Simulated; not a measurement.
Crystal: BaRuO3.

```
Ba Ru O
1.0
     4.06367    0.00000    0.00000
     0.00000    4.06367    0.00000
     0.00000    0.00000    4.06367
Ba Ru O
1 1 3
Direct
  0.00000 0.00000 0.00000
  0.50000 0.50000 0.50000
  0.00000 0.50000 0.50000
  0.50000 0.00000 0.50000
  0.50000 0.50000 0.00000
```

The cell is a database's computed one.

* Program: an electronic-structure code
* Task: relaxation of cell and atoms
* Functional: PBEsol
* Potentials or basis: built-in PAW
* Cutoff: 420 eV (not typed: the program's choice for these potentials)
* k mesh: 7 × 7 × 7
* Occupations: fermi-dirac, width 0.05 eV
* Spin: no spin polarisation

At the start: volume 13.42 Å³/atom.

Where does the relaxation end?

It ends after 7 steps and the volume is 12.52 Å³/atom (-6.7 %); space group Pm-3m (No. 221, to 0.05 Å).

The path:
| step | energy change (eV) | largest force (eV/Å) | volume (Å³) |
| --- | --- | --- | --- |
| 1 | 0.0000 | 0.0000 | 67.10 |
| 2 | -0.1732 | 0.0000 | 62.02 |
| 3 | -0.1748 | 0.0000 | 62.80 |
| 4 | -0.1751 | 0.0000 | 62.73 |
| 5 | -0.1632 | 0.0000 | 62.73 |
| 6 | -0.1638 | 0.0000 | 62.61 |
| 7 | -0.1637 | 0.0000 | 62.61 |

Final structure:
```
Ba Ru O
1.0
     3.97093    0.00000    0.00000
     0.00000    3.97093    0.00000
     0.00000    0.00000    3.97093
Ba Ru O
1 1 3
Cartesian
  0.0000 0.0000 0.0000
  1.9855 1.9855 1.9855
  0.0000 1.9855 1.9855
  1.9855 0.0000 1.9855
  1.9855 1.9855 0.0000
```

Caveat: the plane-wave basis is chosen anew once the cell has moved, so the energies of steps on either side of that aren't comparable; the pressure holds a Pulay correction of +0.6 GPa for the finite cutoff; the PAW data sets come from PBE, with cores solved anew for the run's functional, which leaves a small shift of forces and pressure.

Cost: the PBEsol cell relaxation behind this (5 atoms in its input) took 11 s (wall time) on 2 threads of Arm Neoverse V2, with a peak memory of 0.37 GiB. The command was `dft run input.yaml --threads 2 --pin off --max-ram 5632MiB --backend cpu --events-out ev --progress --plain --runs-dir out`. The host was shared, so the time is rough. The program was a development build.
